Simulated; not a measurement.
# YB6 (Pm-3m): band structure with PBEsol

Aim: the band structure of YB6 with PBEsol.

All numbers are computed with an electronic-structure code; they aren't measurements. Logs are shortened: lines on timing, memory, paths and dates and some standing lists are left out, and cuts for length are marked.

### Step 1. The crystal as given

The structure is cubic, space group Pm-3m (No. 221). The conventional cell has a = 4.113 Å, b = 4.113 Å, c = 4.113 Å, α = 90.00°, β = 90.00°, γ = 90.00°. Y (site symmetry m-3m) is surrounded by 24 B at 3.03 Å. B (site symmetry 4mm) has 5 B at 1.70 Å as nearest neighbours.

### Step 2. Band structure, PBEsol

File input.yaml:

```yaml
crystal:
  lattice:
    - [4.113, 0.0, 0.0]
    - [0.0, 4.113, 0.0]
    - [0.0, 0.0, 4.113]
  atoms:
    - { symbol: "Y", position: [0.0, 0.0, 0.0] }
    - { symbol: B, position: [0.5, 0.5, 0.793] }
    - { symbol: B, position: [0.5, 0.5, 0.207] }
    - { symbol: B, position: [0.5, 0.793, 0.5] }
    - { symbol: B, position: [0.793, 0.5, 0.5] }
    - { symbol: B, position: [0.5, 0.207, 0.5] }
    - { symbol: B, position: [0.207, 0.5, 0.5] }
hamiltonian:
  xc: pbesol
  pseudopotentials: { kind: paw }
kpoints:
  mp_grid: { grid: [7, 7, 7] }
  band_path:
    path:
      - [[0.0, 0.0, 0.0], [0.0, 0.5, 0.0], [0.5, 0.5, 0.0], [0.0, 0.0, 0.0], [0.5, 0.5, 0.5], [0.0, 0.5, 0.0]]
      - [[0.5, 0.5, 0.0], [0.5, 0.5, 0.5]]
    npoints: 10
scf:
  occupations: { method: fermi_dirac, width: 0.05 }
  n_extra_bands: 17
output:
  forces: true
  stress: true
  eigenvalues: true
  fatbands: true
  write_density: true
  write_potential: true
  elf: true
  volumetric_format: npy
```

Potentials or basis: built-in PAW.

Launch:

```console
dft run input.yaml --threads 4 --pin off --max-ram 11264MiB --backend cpu --events-out ev --progress --plain --runs-dir out
```

The program printed:

```text
Warning: RAYON_NUM_THREADS=4 ignored (pool sized by the plan → 4); use --threads N
scf.n_extra_bands = 17 over 15 filled bands (N_el = 29.0): the run solves 32 bands
Engine: dft, aarch64-unknown-linux-gnu
Pseudopotentials: kind: paw
Pseudopotential: Y, paw, valence charge 11, recommended cutoff 420 eV (normal), Y.paw
Pseudopotential: B, paw, valence charge 3, recommended cutoff 420 eV (normal), B.paw
Functional definition: PBEsol
  exchange = pbesol_x
  correlation = pbesol_c
Crystal: 7 atoms, lattice volume = 69.579 Å³
Basis set: ecut = 420 eV, 1357 PW (Γ), exchange–correlation on 60×60×60 points (8 copies of the dense FFT grid, shifted against one another)
Bands: 32, of which v1, the nominal top of the filled ones, is band 15 counted from 1 (14 counted from 0)
Symmetry: 48 space group operations
Space group: Pm-3m (ITA 221), of the structure as read, at distance tolerance 4.1e-5 Å
k-points: 20 of 343
Non-local potential: Y, projectors of the file, l = 0: 3, l = 1: 2, l = 2: 2, l = 3: 1
Non-local potential: B, projectors of the file, l = 0: 2, l = 1: 2, l = 2: 1
PAW form: soft (Blöchl's): semilocal exchange-correlation on the pseudo side does not see the compensation charge
PAW frozen core: Y, regenerated for the run's functional, and the local potential with it (the file was generated under x = pbe(κ = 0.804, μ = 0.2195149727645171), c = pbe(β = 0.06672455060314922))
PAW frozen core: B, regenerated for the run's functional, and the local potential with it (the file was generated under x = pbe(κ = 0.804, μ = 0.2195149727645171), c = pbe(β = 0.06672455060314922))
PAW one-centre angular grid: Y, 590 points (default); XC on 64 Gauss nodes
PAW one-centre angular grid: B, 110 points (default); XC on 64 Gauss nodes
Initial density: superposition of atomic densities (neutral atoms: chi_scale 0, normalization atom), corrected by the library's trained network
Initial wavefunctions: pseudopotential atomic-orbital guess
Functional: x = pbesol(κ = 0.804, μ = 0.12345679012345678), c = pbesol(β = 0.046)
SCF iter   1: F=—  HF=-4713.660897 eV  |F-HF|=—  |Δ(HF+E_count)|=         —  Δρ=5.99e-3  dr2=6.40e-2  ethr=1.77e-3  ⟨swp⟩=6.0  Hψ=3037  notcnv=0  defer=31
preconditioner: auto → Kerker (q_TF=auto, 2.358 Å⁻¹)  [metal: Δε(μ)=0.032 eV  Ē_g=13.320 eV  σ=0.050 eV  W_gap=0.15  n_scr=18 (ndim 8)  ℏωp=20.4 eV  f_vac=0.000  D(μ)=1.81/eV (n_scr^D=18)]
SCF iter   2: F=—  HF=-4713.648619 eV  |F-HF|=—  |Δ(HF+E_count)|=   1.23e-2  Δρ=3.49e-3  dr2=2.17e-2  ethr=2.21e-4  ⟨swp⟩=1.1  Hψ=804  notcnv=0  defer=110
SCF iter   3: F=—  HF=-4713.642675 eV  |F-HF|=—  |Δ(HF+E_count)|=   5.94e-3  Δρ=6.12e-4  dr2=2.54e-4  ethr=7.49e-5  ⟨swp⟩=2.1  Hψ=681  notcnv=0  defer=110
SCF iter   4: F=—  HF=-4713.642652 eV  |F-HF|=—  |Δ(HF+E_count)|=   2.32e-5  Δρ=1.05e-4  dr2=4.97e-6  ethr=8.75e-7  ⟨swp⟩=2.5  Hψ=725  notcnv=0  defer=110
SCF iter   5: F=—  HF=-4713.642677 eV  |F-HF|=—  |Δ(HF+E_count)|=   2.53e-5  Δρ=2.90e-5  dr2=5.13e-7  ethr=1.71e-8  ⟨swp⟩=2.1  Hψ=639  notcnv=0  defer=110
SCF iter   6: F=-4713.642677 eV  HF=-4713.642677 eV  |F-HF|=1.65e-9  |Δ(HF+E_count)|=   2.25e-7  Δρ=5.64e-6  dr2=2.53e-8  ethr=3.45e-10  ⟨swp⟩=13.0  Hψ=4151  notcnv=0
SCF 1 converged in 6 iterations: F = -4713.642677 eV  dr2 = 2.53e-8
NSCF: frozen V_eff on 62 k-points
SCF converged after 6 iterations
Free energy (F): -4713.642677 eV
Harris-Foulkes:  -4713.642677 eV  (|F-HF|=1.65e-9)
Internal energy: -4713.629812 eV  (E = F + TS)
E sigma→0 (E₀):  -4713.636245 eV
Entropy (-TS):   -0.012866 eV (-1.838 meV/atom)
Fermi energy:    11.353872 eV
--- Per-component energies (eV) ---
  E_band       = -50.256970
  E_kinetic    = 608.354011
  E_local      = -698.422022  (includes V_loc(G=0)·N_el)
  E_nonlocal   = 119.599384
  E_hartree    = 211.291330
  E_xc         = -367.426754
  E_vxc        = -431.602507  (∫ρ·V_xc dr)
  E_paw        = -3226.410604  (= ΣΔE_a)
  E_vpaw       = -70.770321  (= ΣTr[D̂ρ^β])
  E_aug_tail   = -0.000013  (compensation charges beyond the density's cutoff)
  E_ewald      = -1360.852181
  E_core_change = 0.237038  (= ΣΔE_core)
  E_smearing   = -0.012866  (= −TS)
  E_closure    = -0.000000  (closes the sum)
  Σ components = -4713.642677   (vs F -4713.642677, Δ=0.00e0)
--- Forces (eV/Å), atoms counted from 1 ---
  atom   1  Y     -0.00000000    -0.00000000     0.00000000
  atom   2  B     -0.00000000     0.00000000     2.17366198
  atom   3  B     -0.00000000     0.00000000    -2.17366198
  atom   4  B      0.00000000     2.17366198     0.00000000
  atom   5  B      2.17366198    -0.00000000     0.00000000
  atom   6  B     -0.00000000    -2.17366198     0.00000000
  atom   7  B     -2.17366198     0.00000000     0.00000000
  max |Σ_I F_I| component: 8.88e-16 eV/Å
--- Stress (GPa, compression-positive) ---
       -1.889148       0.000000       0.000000
        0.000000      -1.889148       0.000000
        0.000000       0.000000      -1.889148
  P = ⅓ Tr σ = -1.8891 GPa (-18.891 kbar)
--- Band table (eV; the first three rows and the last of 20) ---
  k-point 0: bands = ["-32.8560", "-12.8022", "-12.8022", "-12.8022", "-5.1190", "2.5999", "3.0192", "3.0192", "3.0192", "4.5553", "4.5553", "9.0031", "9.0031", "9.0031", "12.3291", "12.3291", "12.6977", "12.6977", "12.6977", "14.1277", "14.1277", "14.1277", "15.6857", "17.3671", "17.3671", "17.3671", "22.9693", "22.9693", "23.8299", "23.8299", "23.8299", "23.9998"]
  k-point 1: bands = ["-32.8553", "-12.8221", "-12.7999", "-12.7999", "-5.0520", "1.7694", "3.0629", "3.0629", "3.2897", "4.6469", "5.3840", "8.5599", "8.5599", "9.0902", "10.9534", "12.5090", "13.1636", "13.1636", "13.8657", "13.9825", "13.9825", "14.1811", "15.0511", "18.0332", "18.0822", "18.0822", "21.1770", "23.0571", "23.8573", "23.8573", "23.9847", "24.4766"]
  k-point 2: bands = ["-32.8537", "-12.8665", "-12.7949", "-12.7949", "-4.8905", "0.8105", "3.1690", "3.1690", "3.5050", "4.8828", "6.8126", "7.8269", "7.8269", "9.3131", "9.6976", "12.8488", "12.8488", "12.9575", "13.2887", "14.3040", "15.1854", "15.1854", "15.6794", "18.4664", "18.8983", "19.5831", "19.5831", "23.3496", "23.5613", "23.7986", "23.7986", "25.0869"]
  k-point 19: bands = ["-32.8453", "-12.8667", "-12.8657", "-12.8657", "-4.3775", "1.1893", "1.1893", "1.1954", "5.3853", "5.5023", "5.5023", "8.3908", "8.5748", "8.5748", "13.8779", "13.8779", "13.9484", "14.1935", "14.1935", "14.3616", "15.5486", "16.8730", "17.4542", "17.4542", "18.5710", "18.5710", "18.9995", "19.9207", "20.0289", "20.0289", "20.4400", "20.4400"]
```

Run time: 2.6 s. Hardware: 4 threads of Arm Neoverse V2, shared host; peak memory 0.37 GiB.

What came out:

* Free energy: -4713.6427 eV
* Pressure: -1.9 GPa
* Largest force: 2.174 eV/Å
* Band gap on the k mesh: none (metal or under the smearing width)

Forces in eV/Å, atoms in the order of the input:
```
Y    0.000  0.000  0.000
B    0.000  0.000  2.174
B    0.000  0.000 -2.174
B    0.000  2.174  0.000
B    2.174  0.000  0.000
B    0.000 -2.174  0.000
B   -2.174  0.000  0.000
```

Levels at the corners of the path, in eV from the Fermi level:
```tsv
point	band 11	band 12	band 13	band 14	band 15	band 16	band 17	band 18
Γ	-6.80	-2.35	-2.35	-2.35	0.98	0.98	1.34	1.34
X	-4.06	-4.06	-3.29	-2.52	-1.79	1.08	1.08	1.39
M	-4.70	-4.70	-2.95	-2.95	1.51	1.51	1.68	2.25
Γ	-6.80	-2.35	-2.35	-2.35	0.98	0.98	1.34	1.34
R	-5.94	-2.64	-2.64	-2.64	2.46	2.68	2.68	2.97
X	-4.06	-4.06	-3.29	-2.52	-1.79	1.08	1.08	1.39
M	-4.70	-4.70	-2.95	-2.95	1.51	1.51	1.68	2.25
R	-5.94	-2.64	-2.64	-2.64	2.46	2.68	2.68	2.97
```

Caveat: the PAW data sets come from PBE, with cores solved anew for the run's functional, which leaves a small shift of forces and pressure; forces of over 1 eV/Å show positions far from the minimum, so gaps and moduli don't describe the material at rest.

### Step 3. For comparison

An earlier run on the cell as given: functional PBEsol; potentials or basis built-in PAW; cutoff 420 eV (not typed: the program's choice for these potentials); k mesh 7 × 7 × 7; occupations fermi-dirac, width 0.05 eV; no spin polarisation.

- Pressure: -1.9 GPa
- Largest force: 2.174 eV/Å
- Band gap on the k mesh: none (metal or under the smearing width)
